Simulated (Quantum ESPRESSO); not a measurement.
# SnPt (P6_3/mmc) in Quantum ESPRESSO: band structure with PBEsol

Aim: the band structure of SnPt with PBEsol.

Program: Quantum ESPRESSO 7.5. These are calculated values, not measurements. Logs are shortened: lines on timing, memory, paths and dates and some standing lists are left out, and cuts for length are marked.

**1. The structure**

It takes space group P6_3/mmc (No. 194, hexagonal). The conventional cell has a = 4.101 Å, b = 4.101 Å, c = 5.441 Å, α = 90.00°, β = 90.00°, γ = 120.00°. Pt (site symmetry -3m) is surrounded by 2 Pt at 2.72 Å and 6 Sn at 2.73 Å. Sn (site symmetry -6m2) is surrounded by 6 Pt at 2.73 Å.

**2. Band structure, PBEsol**

Input file pw.in:

```
&CONTROL
  calculation = 'scf'
  prefix = 'pwscf'
  outdir = './tmp'
  pseudo_dir = './pseudo'
  tprnfor = .true.
  tstress = .true.
  disk_io = 'low'
/
&SYSTEM
  ibrav = 0
  celldm(1) = 8
  nat = 4
  ntyp = 2
  ecutwfc = 84
  nbnd = 43
  occupations = 'smearing'
  smearing = 'fd'
  degauss = 0.00367493
/
&ELECTRONS
  conv_thr = 8d-10
  electron_maxstep = 120
  mixing_beta = 0.5
/
ATOMIC_SPECIES
Pt   195.0840 Pt.upf
Sn   118.7100 Sn.upf
CELL_PARAMETERS alat
  0.9688153409425   0.0000000000000   0.0000000000000
 -0.4844076704713   0.8390186968367   0.0000000000000
  0.0000000000000   0.0000000000000   1.2851318726283
ATOMIC_POSITIONS crystal
Pt     0.0000000000    0.0000000000    0.5000000000
Pt     0.0000000000    0.0000000000    0.0000000000
Sn     0.6666666667    0.3333333333    0.7500000000
Sn     0.3333333333    0.6666666667    0.2500000000
K_POINTS automatic
8 8 5 0 0 0
```

Input file bands.in:

```
&CONTROL
  calculation = 'bands'
  prefix = 'pwscf'
  outdir = './tmp'
  pseudo_dir = './pseudo'
  disk_io = 'low'
  verbosity = 'high'
/
&SYSTEM
  ibrav = 0
  celldm(1) = 8
  nat = 4
  ntyp = 2
  ecutwfc = 84
  nbnd = 43
  occupations = 'smearing'
  smearing = 'fd'
  degauss = 0.00367493
/
&ELECTRONS
  conv_thr = 1d-08
  electron_maxstep = 120
  mixing_beta = 0.5
  diago_full_acc = .true.
  startingwfc = 'random'
/
ATOMIC_SPECIES
Pt   195.0840 Pt.upf
Sn   118.7100 Sn.upf
CELL_PARAMETERS alat
  0.9688153409425   0.0000000000000   0.0000000000000
 -0.4844076704713   0.8390186968367   0.0000000000000
  0.0000000000000   0.0000000000000   1.2851318726283
ATOMIC_POSITIONS crystal
Pt     0.0000000000    0.0000000000    0.5000000000
Pt     0.0000000000    0.0000000000    0.0000000000
Sn     0.6666666667    0.3333333333    0.7500000000
Sn     0.3333333333    0.6666666667    0.2500000000
K_POINTS crystal
60
 0.0000000000  0.0000000000  0.0000000000 1
 0.0714285714  0.0000000000  0.0000000000 1
 0.1428571429  0.0000000000  0.0000000000 1
 0.2142857143  0.0000000000  0.0000000000 1
 0.2857142857  0.0000000000  0.0000000000 1
 0.3571428571  0.0000000000  0.0000000000 1
 0.4285714286  0.0000000000  0.0000000000 1
 0.5000000000  0.0000000000  0.0000000000 1
 0.4583333333  0.0833333333  0.0000000000 1
 0.4166666667  0.1666666667  0.0000000000 1
 0.3750000000  0.2500000000  0.0000000000 1
 0.3333333333  0.3333333333  0.0000000000 1
 0.2962962963  0.2962962963  0.0000000000 1
 0.2592592593  0.2592592593  0.0000000000 1
 0.2222222222  0.2222222222  0.0000000000 1
 0.1851851852  0.1851851852  0.0000000000 1
 0.1481481481  0.1481481481  0.0000000000 1
 0.1111111111  0.1111111111  0.0000000000 1
 0.0740740741  0.0740740741  0.0000000000 1
 0.0370370370  0.0370370370  0.0000000000 1
 0.0000000000  0.0000000000  0.0000000000 1
 0.0000000000  0.0000000000  0.1000000000 1
 0.0000000000  0.0000000000  0.2000000000 1
 0.0000000000  0.0000000000  0.3000000000 1
 0.0000000000  0.0000000000  0.4000000000 1
 0.0000000000  0.0000000000  0.5000000000 1
 0.0625000000  0.0000000000  0.5000000000 1
 0.1250000000  0.0000000000  0.5000000000 1
 0.1875000000  0.0000000000  0.5000000000 1
 0.2500000000  0.0000000000  0.5000000000 1
 0.3125000000  0.0000000000  0.5000000000 1
 0.3750000000  0.0000000000  0.5000000000 1
 0.4375000000  0.0000000000  0.5000000000 1
 0.5000000000  0.0000000000  0.5000000000 1
 0.4583333333  0.0833333333  0.5000000000 1
 0.4166666667  0.1666666667  0.5000000000 1
 0.3750000000  0.2500000000  0.5000000000 1
 0.3333333333  0.3333333333  0.5000000000 1
 0.3000000000  0.3000000000  0.5000000000 1
 0.2666666667  0.2666666667  0.5000000000 1
 0.2333333333  0.2333333333  0.5000000000 1
 0.2000000000  0.2000000000  0.5000000000 1
 0.1666666667  0.1666666667  0.5000000000 1
 0.1333333333  0.1333333333  0.5000000000 1
 0.1000000000  0.1000000000  0.5000000000 1
 0.0666666667  0.0666666667  0.5000000000 1
 0.0333333333  0.0333333333  0.5000000000 1
 0.0000000000  0.0000000000  0.5000000000 1
 0.5000000000  0.0000000000  0.5000000000 1
 0.5000000000  0.0000000000  0.4000000000 1
 0.5000000000  0.0000000000  0.3000000000 1
 0.5000000000  0.0000000000  0.2000000000 1
 0.5000000000  0.0000000000  0.1000000000 1
 0.5000000000  0.0000000000  0.0000000000 1
 0.3333333333  0.3333333333  0.0000000000 1
 0.3333333333  0.3333333333  0.1000000000 1
 0.3333333333  0.3333333333  0.2000000000 1
 0.3333333333  0.3333333333  0.3000000000 1
 0.3333333333  0.3333333333  0.4000000000 1
 0.3333333333  0.3333333333  0.5000000000 1
```

Potentials or basis: PseudoDojo 0.4.1 SR PBEsol standard.

On the command line:

```
> OMP_NUM_THREADS=1 mpirun -n 2 pw.x -nk 2 -in pw.in > pw.out
> OMP_NUM_THREADS=1 mpirun -n 2 pw.x -nk 2 -in bands.in > bands.out
```

pw.out:

```text
This program is part of the open-source Quantum ESPRESSO suite
     for quantum simulation of materials; please cite
[... 6 lines left out ...]
     using ibrav=0 with symmetry is DISCOURAGED, use correct ibrav instead

     K-points division:     npool     =       2
     Subspace diagonalization in iterative solution of the eigenvalue problem:
     a serial algorithm will be used

     G-vector sticks info
     --------------------
     sticks:   dense  smooth     PW     G-vecs:    dense   smooth      PW
     Sum        1393    1393    385                55655    55655    8251

     Using Slab Decomposition

     bravais-lattice index     =            0
     lattice parameter (alat)  =       8.0000  a.u.
     unit-cell volume          =     534.8479 (a.u.)^3
     number of atoms/cell      =            4
     number of atomic types    =            2
     number of electrons       =        64.00
     number of Kohn-Sham states=           43
     kinetic-energy cutoff     =      84.0000  Ry
     charge density cutoff     =     336.0000  Ry
     scf convergence threshold =      8.0E-10
     mixing beta               =       0.5000
     number of iterations used =            8  plain     mixing
     Exchange-correlation= PBESOL
                           (   1   4  10   8   0   0   0)

     celldm(1)=   8.000000  celldm(2)=   0.000000  celldm(3)=   0.000000
     celldm(4)=   0.000000  celldm(5)=   0.000000  celldm(6)=   0.000000

     crystal axes: (cart. coord. in units of alat)
               a(1) = (   0.968815   0.000000   0.000000 )
               a(2) = (  -0.484408   0.839019   0.000000 )
               a(3) = (   0.000000   0.000000   1.285132 )

     reciprocal axes: (cart. coord. in units 2 pi/alat)
               b(1) = (  1.032188  0.595934 -0.000000 )
               b(2) = (  0.000000  1.191869  0.000000 )
               b(3) = (  0.000000 -0.000000  0.778130 )

     PseudoPot. # 1 for Pt read from file:
     Pt.upf
     Pseudo is Norm-conserving + core correction, Zval = 18.0
     Generated using ONCVPSP code by D. R. Hamann
     Using radial grid of 1358 points,  8 beta functions with:
                l(1) =   0
                l(2) =   0
                l(3) =   1
                l(4) =   1
                l(5) =   2
                l(6) =   2
                l(7) =   3
                l(8) =   3

     PseudoPot. # 2 for Sn read from file:
     Sn.upf
     Pseudo is Norm-conserving + core correction, Zval = 14.0
     Generated using ONCVPSP code by D. R. Hamann
     Using radial grid of 1628 points,  6 beta functions with:
                l(1) =   0
                l(2) =   0
                l(3) =   1
                l(4) =   1
                l(5) =   2
                l(6) =   2

     atomic species   valence    mass     pseudopotential
     Pt               18.00   195.08400     Pt( 1.00)
     Sn               14.00   118.71000     Sn( 1.00)

     24 Sym. Ops., with inversion, found (12 have fractional translation)

   Cartesian axes

     site n.     atom                  positions (alat units)
         1        Pt     tau(   1) = (   0.0000000   0.0000000   0.6425659  )
         2        Pt     tau(   2) = (   0.0000000   0.0000000   0.0000000  )
         3        Sn     tau(   3) = (   0.4844077   0.2796729   0.9638489  )
         4        Sn     tau(   4) = (  -0.0000000   0.5593458   0.3212830  )

     number of k points=    30  Fermi-Dirac smearing, width (Ry)=  0.0037
                       cart. coord. in units 2pi/alat
        k(    1) = (   0.0000000   0.0000000   0.0000000), wk =   0.0062500
        k(    2) = (   0.0000000   0.0000000   0.1556261), wk =   0.0125000
        k(    3) = (   0.0000000   0.0000000   0.3112521), wk =   0.0125000
        k(    4) = (   0.0000000   0.1489836   0.0000000), wk =   0.0375000
        k(    5) = (   0.0000000   0.1489836   0.1556261), wk =   0.0750000
        k(    6) = (   0.0000000   0.1489836   0.3112521), wk =   0.0750000
[... 22 lines left out ...]
        k(   29) = (   0.2580471   0.5959343   0.1556261), wk =   0.0750000
        k(   30) = (   0.2580471   0.5959343   0.3112521), wk =   0.0750000

     Dense  grid:    55655 G-vectors     FFT dimensions: (  45,  45,  60)

     Initial potential from superposition of free atoms

     starting charge      63.9969, renormalised to      64.0000
     Starting wfcs are   38 randomized atomic wfcs +    5 random wfcs

     Self-consistent Calculation

     iteration #  1     ecut=    84.00 Ry     beta= 0.50
     Davidson diagonalization with overlap
     ethr =  1.00E-02,  avg # of iterations =  4.3

     Threshold (ethr) on eigenvalues was too large:
     Diagonalizing with lowered threshold

     Davidson diagonalization with overlap
     ethr =  2.98E-04,  avg # of iterations =  2.2

     total energy              =    -836.85855059 Ry
     estimated scf accuracy    <       0.19721924 Ry

     iteration #  2     ecut=    84.00 Ry     beta= 0.50
     Davidson diagonalization with overlap
     ethr =  3.08E-04,  avg # of iterations =  2.0

     total energy              =    -836.89469599 Ry
     estimated scf accuracy    <       0.11100960 Ry

     iteration #  3     ecut=    84.00 Ry     beta= 0.50
     Davidson diagonalization with overlap
     ethr =  1.73E-04,  avg # of iterations =  2.3

     total energy              =    -836.91681778 Ry
     estimated scf accuracy    <       0.00542377 Ry
[... 26 lines left out ...]
     total energy              =    -836.91716210 Ry
     estimated scf accuracy    <       0.00000004 Ry

     iteration #  8     ecut=    84.00 Ry     beta= 0.50
     Davidson diagonalization with overlap
     ethr =  6.23E-11,  avg # of iterations =  2.3

     total energy              =    -836.91716211 Ry
     estimated scf accuracy    <          8.5E-10 Ry

     iteration #  9     ecut=    84.00 Ry     beta= 0.50
     Davidson diagonalization with overlap
     ethr =  1.33E-12,  avg # of iterations =  3.3

     End of self-consistent calculation

          k = 0.0000 0.0000 0.0000 (  6965 PWs)   bands (ev):

   -82.2481 -82.2333 -36.6141 -36.3533 -36.3533 -36.3229 -36.3229 -36.3019
    -4.9346  -4.9346  -4.8888  -4.8888  -4.8729  -4.8695  -4.8695  -4.8551
    -4.8354  -4.8354   5.1211  10.1122  10.3622  10.8523  11.1968  11.1968
    12.4046  12.4046  13.3428  13.3428  14.6658  14.6658  17.8431  18.3745
    18.3745  20.3713  21.4063  21.9379  21.9379  22.5065  23.2951  23.2951
    25.5195  25.6447  25.6448

          k = 0.0000 0.0000 0.1556 (  6978 PWs)   bands (ev):

   -82.2467 -82.2347 -36.5848 -36.3504 -36.3504 -36.3322 -36.3258 -36.3258
    -4.9277  -4.9277  -4.8899  -4.8899  -4.8708  -4.8689  -4.8689  -4.8564
    -4.8420  -4.8420   5.3574   8.5642  11.1446  11.3710  11.3710  11.8768
    12.5393  12.5393  13.1170  13.1170  14.2465  14.2465  17.2300  18.9622
    18.9622  20.2343  20.9531  21.7830  21.7830  23.0526  23.3925  23.3925
    24.8152  25.1052  25.1054
[... 75 lines left out ...]
   -82.2467 -82.2347 -36.5844 -36.3527 -36.3509 -36.3322 -36.3277 -36.3265
    -4.9241  -4.9190  -4.9046  -4.8833  -4.8679  -4.8599  -4.8553  -4.8434
    -4.8391  -4.8328   7.0716   8.5232  10.4090  11.4002  11.4385  11.6063
    12.9661  13.0342  13.5367  13.6116  13.9240  14.0859  14.6301  15.9049
    16.5031  18.1170  20.3049  21.0544  21.4366  22.1776  25.1234  25.2880
    26.5932  27.5612  27.6642

          k = 0.0000 0.4470 0.3113 (  6957 PWs)   bands (ev):

   -82.2430 -82.2384 -36.5073 -36.4109 -36.3450 -36.3434 -36.3354 -36.3340
    -4.9185  -4.9058  -4.9038  -4.8870  -4.8863  -4.8683  -4.8479  -4.8408
    -4.8386  -4.8318   7.5912   8.1821  10.7519  10.9932  11.8884  12.0115
    12.5832  12.9273  13.2102  13.4025  13.4132  13.6389  14.7706  15.2835
    17.8166  19.1613  19.3283  20.3808  21.5471  22.4388  25.3898  26.5060
    27.1559  28.1033  28.2991

          k = 0.0000-0.5959 0.0000 (  6944 PWs)   bands (ev):

   -82.2481 -82.2333 -36.6136 -36.3560 -36.3538 -36.3250 -36.3237 -36.3019
    -4.9291  -4.9215  -4.9186  -4.8676  -4.8565  -4.8560  -4.8526  -4.8429
    -4.8376  -4.8375   7.5892   8.3612   9.6215  11.1946  11.3021  12.0487
    13.2763  13.2844  13.7594  14.2421  14.5104  14.5711  14.6894  14.7465
    15.1044  17.6858  19.2762  21.7838  22.3393  22.8040  23.1663  23.6236
    28.1894  28.1976  29.8327

          k = 0.0000-0.5959 0.1556 (  6958 PWs)   bands (ev):

   -82.2467 -82.2347 -36.5844 -36.3531 -36.3510 -36.3322 -36.3280 -36.3266
    -4.9272  -4.9173  -4.9115  -4.8736  -4.8658  -4.8648  -4.8525  -4.8399
    -4.8376  -4.8294   7.7592   8.3791   9.7983  11.3669  11.4653  11.7189
    13.3319  13.3527  13.4719  13.7995  13.9971  14.2275  14.3639  14.5094
    16.1301  18.3943  19.8120  20.9007  21.5309  21.9870  25.2238  25.2984
    27.9712  28.0337  28.5195

          k = 0.0000-0.5959 0.3113 (  6976 PWs)   bands (ev):

   -82.2430 -82.2384 -36.5072 -36.4109 -36.3453 -36.3434 -36.3358 -36.3341
    -4.9179  -4.9048  -4.8987  -4.8934  -4.8861  -4.8731  -4.8445  -4.8379
    -4.8352  -4.8275   8.1186   8.3515  10.2820  10.9837  11.8645  12.0130
    12.6255  12.9551  13.4850  13.5179  13.6987  13.7647  13.9862  14.1138
    17.5016  19.0811  19.5871  20.4036  21.6837  22.4816  25.6347  25.7828
    27.7294  28.3688  29.2859

          k = 0.1290 0.2235 0.0000 (  6955 PWs)   bands (ev):

   -82.2481 -82.2333 -36.6139 -36.3543 -36.3535 -36.3237 -36.3233 -36.3019
    -4.9322  -4.9173  -4.8923  -4.8871  -4.8766  -4.8639  -4.8582  -4.8519
    -4.8430  -4.8368   5.7449   9.1804  10.7642  11.0708  11.2529  11.9843
    12.4578  12.6651  12.9924  13.5157  14.5990  14.6684  15.5056  16.8770
    17.4905  20.2179  20.7845  21.1663  22.3093  22.9382  23.0628  24.5082
    25.1032  25.9468  26.3716

          k = 0.1290 0.2235 0.1556 (  6961 PWs)   bands (ev):
[... 109 lines left out ...]
   -82.2467 -82.2347 -36.5843 -36.3526 -36.3518 -36.3322 -36.3277 -36.3272
    -4.9430  -4.8982  -4.8960  -4.8858  -4.8726  -4.8657  -4.8479  -4.8387
    -4.8339  -4.8310   8.2604   8.3959   9.7372  11.1446  11.2676  12.3942
    12.4800  12.8359  13.5166  13.8020  13.8608  14.4619  14.6385  14.9542
    15.8362  17.3368  19.8306  20.2323  21.7454  23.8068  25.6856  26.1041
    27.0837  28.0161  28.3613

          k = 0.2580 0.5959 0.3113 (  6950 PWs)   bands (ev):

   -82.2430 -82.2384 -36.5072 -36.4109 -36.3449 -36.3442 -36.3354 -36.3348
    -4.9131  -4.9033  -4.9032  -4.8786  -4.8713  -4.8672  -4.8585  -4.8574
    -4.8302  -4.8296   8.3944   8.4362  10.6270  11.2457  11.4869  12.1035
    12.5227  12.7160  12.9884  13.3754  13.4380  13.6091  14.6902  15.0790
    15.6196  16.3504  21.8348  22.1944  23.5583  23.8335  24.8670  25.8682
    26.1999  26.5433  27.4095

     the Fermi energy is    16.6367 ev

!    total energy              =    -836.91716211 Ry
     estimated scf accuracy    <          4.0E-11 Ry
     smearing contrib. (-TS)   =      -0.00055457 Ry
     internal energy E=F+TS    =    -836.91660754 Ry

     The total energy is F=E-TS. E is the sum of the following terms:
     one-electron contribution =    -260.80381734 Ry
     hartree contribution      =     170.67031579 Ry
     xc contribution           =    -182.15263880 Ry
     ewald contribution        =    -564.63046719 Ry

     convergence has been achieved in   9 iterations

     Forces acting on atoms (cartesian axes, Ry/au):

     atom    1 type  1   force =    -0.00000000   -0.00000000    0.00000000
     atom    2 type  1   force =    -0.00000000   -0.00000000   -0.00000000
     atom    3 type  2   force =    -0.00000000    0.00000000    0.00000000
     atom    4 type  2   force =     0.00000000   -0.00000000   -0.00000000

     Total force =     0.000000     Total SCF correction =     0.000000

     Computing stress (Cartesian axis) and pressure

          total   stress  (Ry/bohr**3)                   (kbar)     P=       19.56
   0.00015814   0.00000000   0.00000000           23.26        0.00        0.00
   0.00000000   0.00015814   0.00000000            0.00       23.26        0.00
   0.00000000   0.00000000   0.00008258            0.00        0.00       12.15

=------------------------------------------------------------------------------=
   JOB DONE.
=------------------------------------------------------------------------------=
```

It took 4.1 min on 2 MPI ranks of Arm Neoverse V1, shared host; peak memory 0.44 GiB.

What came out:

```yaml
Free_energy: -11386.8381 eV
Pressure: 2.0 GPa
Band_gap_on_the_k_mesh: none (metal or under the smearing width)
```

Stress tensor (GPa, compression positive):
```
2.33 0.00 0.00
0.00 2.33 0.00
0.00 0.00 1.21
```

Levels at the corners of the path, in eV from the Fermi level:
| point | band 29 | band 30 | band 31 | band 32 | band 33 | band 34 | band 35 | band 36 |
| --- | --- | --- | --- | --- | --- | --- | --- | --- |
| Γ | -1.97 | -1.97 | 1.21 | 1.74 | 1.74 | 3.73 | 4.77 | 5.30 |
| M | -2.13 | -2.07 | -1.95 | -1.89 | -1.53 | 1.05 | 2.64 | 5.15 |
| K | -2.43 | -2.04 | -2.04 | -1.02 | 0.54 | 0.54 | 2.39 | 2.39 |
| Γ | -1.97 | -1.97 | 1.21 | 1.74 | 1.74 | 3.73 | 4.77 | 5.30 |
| A | -3.44 | -3.44 | 0.97 | 0.97 | 4.08 | 4.08 | 4.08 | 4.08 |
| L | -3.02 | -3.02 | -2.64 | -2.64 | 1.63 | 1.63 | 3.43 | 3.43 |
| H | -3.30 | -3.30 | -1.48 | -1.48 | -1.12 | -1.12 | 6.32 | 6.32 |
| A | -3.44 | -3.44 | 0.97 | 0.97 | 4.08 | 4.08 | 4.08 | 4.08 |
| L | -3.02 | -3.02 | -2.64 | -2.64 | 1.63 | 1.63 | 3.43 | 3.43 |
| M | -2.13 | -2.07 | -1.95 | -1.89 | -1.53 | 1.05 | 2.64 | 5.15 |
| K | -2.43 | -2.04 | -2.04 | -1.02 | 0.54 | 0.54 | 2.39 | 2.39 |
| H | -3.30 | -3.30 | -1.48 | -1.48 | -1.12 | -1.12 | 6.32 | 6.32 |

Caveat: spin-orbit coupling is left out, which moves the levels of the heavy elements.
